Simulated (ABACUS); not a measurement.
Crystal: TaSe2.

```
Ta Se
1.0
     3.50985    0.00000    0.00000
    -1.75492    3.03962    0.00000
     0.00000    0.00000    6.59960
Ta Se
1 2
Direct
  0.00000 0.00000 0.00000
  0.33333 0.66667 0.24661
  0.66667 0.33333 0.75339
```

The cell is a database's computed one.

- Program: ABACUS 3.10.1
- Task: single point
- Functional: PBE
- Potentials or basis: PseudoDojo NC SR 0.4.1 PBE standard
- Cutoff: 1184 eV
- Density cutoff: 4735 eV
- Basis: plane waves
- k mesh: 9 × 9 × 4
- Occupations: fermi-dirac, width 0.05 eV
- Spin: no spin polarisation

On this cell: pressure 1.3 GPa; largest force 0.306 eV/Å; band gap on the k mesh none (metal or under the smearing width).

The same run follows on a disturbed copy (atoms moved at random, drawn with an rms of 0.05 Å):

```xyz
3
Lattice="3.5098 0.0000 0.0000 -1.7549 3.0396 0.0000 0.0000 0.0000 6.5996" Properties=species:S:1:pos:R:3 pbc="T T T"
Ta   -0.0434   -0.0292   -0.0185
Se   -0.0482    2.0624    1.6143
Se    1.7540    1.0177    4.9785
```

**Question.** What changes?

**Answer.** The energy (extrapolated to zero smearing) moves by +7.7 meV/atom; pressure 2.1 GPa; largest force 0.664 eV/Å; band gap on the k mesh none (metal or under the smearing width).

Forces on the atoms (eV/Å):
```
Ta   0.121  0.296  0.309
Se   0.104 -0.239  0.313
Se  -0.225 -0.057 -0.622
```

Stress tensor (GPa, compression positive):
```
 1.46 -0.48  1.18
-0.48  1.02 -0.67
 1.18 -0.67  3.80
```

Caveats: this functional lacks dispersion, which binds the layers, so the pressure and a relaxed spacing across them are unreliable (some runs).

Cost: of two timed runs behind this (PBE single point; inputs of 3 atoms), the shorter took 35 s of wall time and the longer 2.4 min, on 4 MPI ranks of Intel Xeon 6975P-C (Granite Rapids). Launch command: `OMP_NUM_THREADS=1 mpirun -np 4 abacus > log`. The hosts were shared with other jobs.
